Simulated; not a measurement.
Method: DFT PBE, scalar-relativistic, plane waves, PAW. All cells share a 420 eV cutoff and Γ-centred k meshes spaced at most about 0.3 Å⁻¹ (about 0.25 or finer for metals, 2π included). No spin polarisation.

All energies are static (0 K, no zero-point motion).

Two relaxed structures of BaAl4:

A. Space group P4/mmm (No. 123), tetragonal, a = 5.320 Å, c = 6.071 Å. Around Ba lie 8 Al at 3.58 Å; Al has 4 Al at 2.64–2.68 Å and 2 Ba at 3.58 Å.

B. Space group R-3m (No. 166), trigonal, a = 3.244 Å, c = 36.703 Å. Ba is surrounded by 6 Ba at 3.24 Å and 6 Al at 3.52 Å; Al on its first site has 3 Al at 2.80 Å, 6 Al at 3.24 Å and 3 Ba at 3.52 Å; Al on its second site has 6 Al at 2.80–2.82 Å and 6 Al at 3.24 Å.

Question: Which is lower in energy, and by how much?

Answer: B is lower, by 102 meV/atom. A has space group P4/mmm (No. 123), 34.4 Å³/atom and no gap on its mesh; B has Ba and Al ordered on fcc sites, space group R-3m (No. 166), 22.3 Å³/atom and no gap. Counting all near atoms (those within 1.25 times the shortest distance at each site; a plus sign parts nearer from farther groups; a slash parts the counts of unlike sites), A has Ba 8, Al 4 and B has Ba 12, Al 3+6/6+6. The denser one is the lower, and pressure would at first widen the difference. Even the lower one lies +0.24 eV/atom against the reference forms of the elements (uncorrected), so neither is stable at this level. Both come from invented guesses. The lowest form computed isn't among them: it has space group I4/mmm (No. 139), 23.7 Å³/atom, is reached from a Materials Project cell and lies 0.49 eV/atom below the best shown.

Cells relaxed within their symmetry can be saddle points. Some structure types and database cells were kept out of the candidates from the start, so a known form may be missing.
